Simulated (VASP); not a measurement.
CaH12Cl2O6:

```
Ca H Cl O
1.0
     7.88405    0.00000    0.00000
    -3.94203    6.82779    0.00000
     0.00000    0.00000    4.03028
Ca H Cl O
1 12 2 6
Direct
  0.00000 0.00000 0.00000
  0.11383 0.76568 0.51938
  0.23432 0.34815 0.51938
  0.65185 0.88617 0.51938
  0.34815 0.23432 0.48062
  0.88617 0.65185 0.48062
  0.76568 0.11383 0.48062
  0.10014 0.43615 0.09962
  0.56385 0.66399 0.09962
  0.33601 0.89986 0.09962
  0.43615 0.10014 0.90038
  0.89986 0.33601 0.90038
  0.66399 0.56385 0.90038
  0.66667 0.33333 0.60061
  0.33333 0.66667 0.39939
  0.21470 0.21470 0.50000
  0.00000 0.78530 0.50000
  0.78530 0.00000 0.50000
  0.68851 0.68851 0.00000
  0.00000 0.31149 0.00000
  0.31149 0.00000 0.00000
```

The cell comes from a database or a generator and needn't be the stable form of this composition.

Base run:

* Program: VASP 6.6.1
* Functional: PBE
* Potentials or basis: VASP PAW PBE potentials, release 64 (Ca_sv, H, Cl, O)
* Cutoff: 520 eV
* k mesh: 3 × 3 × 5
* Occupations: fermi-dirac, width 0.02 eV
* Spin: no spin polarisation

Its results: band gap on the k mesh 4.99 eV, direct; pressure -0.1 GPa; largest force 0.046 eV/Å.

The run is repeated on the same cell with these changes: functional from PBE to revPBE. What comes out?

Band gap on the k mesh 5.23 eV, direct; pressure 1.4 GPa; largest force 0.171 eV/Å.

revPBE binds less tightly than PBE, so the same cell stands under more pressure.

Caveats: the PAW data sets were made with another functional, which shifts forces and pressure a little (some runs).

Of two timed runs behind this (inputs of 21 atoms), the shorter took 2.8 min of wall time and the longer 3.7 min, on one MPI rank of Intel Xeon 6975P-C (Granite Rapids). Launch command: `mpirun -np 1 vasp_std > vasp.out`. The hosts were shared, so the times are rough.
